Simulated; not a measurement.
CsH: strain and displacement

```yaml
crystal:
  lattice:
    - [3.81841, 0.00000, 0.00000]
    - [0.00000, 3.81841, 0.00000]
    - [0.00000, 0.00000, 3.81841]
  atoms:
    - { symbol: Cs, position: [0.00000, 0.00000, 0.00000] }
    - { symbol: H, position: [0.50000, 0.50000, 0.50000] }
```

Atom numbers follow the list: Cs1, H2.

Conventional cell: a = 3.818 Å, b = 3.818 Å, c = 3.818 Å, α = 90.00°, β = 90.00°, γ = 90.00°. Cs (atom 1) has 8 H at 3.31 Å as nearest neighbours. Around H (atom 2) lie 8 Cs at 3.31 Å.

Structure from Materials Project entry mp-632319 (possibly hypothetical), not relaxed further.

Spin–orbit coupling is left out, though it moves levels of the heavy atoms by tenths of an eV or more.

The calculation used DFT, r2SCAN, all-electron LAPW, scalar-relativistic.

Sampling and basis: a Γ-centred 8×8×8 k mesh, Fermi–Dirac smearing of 0.01 eV, basis error target 0.5 meV/atom, no spin polarisation.

The unchanged cell is at -0.05 GPa.

x, y and z are the Cartesian axes of the cell as listed; fractional coordinates follow a strain, and an engineering shear is twice the off-diagonal strain component.

(1) One change gave: energy change +9 meV/atom; stress change (xx, yy, zz, yz, xz, xy) 0.89, 0.89, -1.65, 0.00, 0.00, 0.00 GPa, compression positive; gap on the k mesh 3.18 → 2.88 eV. Which change was it?
A. z strained by +4 % at fixed volume
B. z strained by +2 % at fixed volume
C. atom 1 (Cs) moved by (0.0693, 0.0693, 0.0693) Å

Results:

(1) A. For z strained by +2 % at fixed volume: energy change +2 meV/atom; stress change (xx, yy, zz, yz, xz, xy) 0.44, 0.44, -0.85, 0.00, 0.00, 0.00 GPa, compression positive; gap on the k mesh 3.18 → 3.04 eV. For atom 1 (Cs) moved by (0.0693, 0.0693, 0.0693) Å: energy change +2 meV/atom; stress change (xx, yy, zz, yz, xz, xy) 0.04, 0.04, 0.04, 0.03, 0.03, 0.03 GPa, compression positive; change of the force on Cs1 (-0.032, -0.032, -0.032) eV/Å; gap on the k mesh 3.18 → 3.21 eV.

Time and hardware: 4 timed runs behind this (inputs of 2 atoms) took 5.5 to 7.5 s of wall time each, on one thread (processor not recorded). The program was a development build.
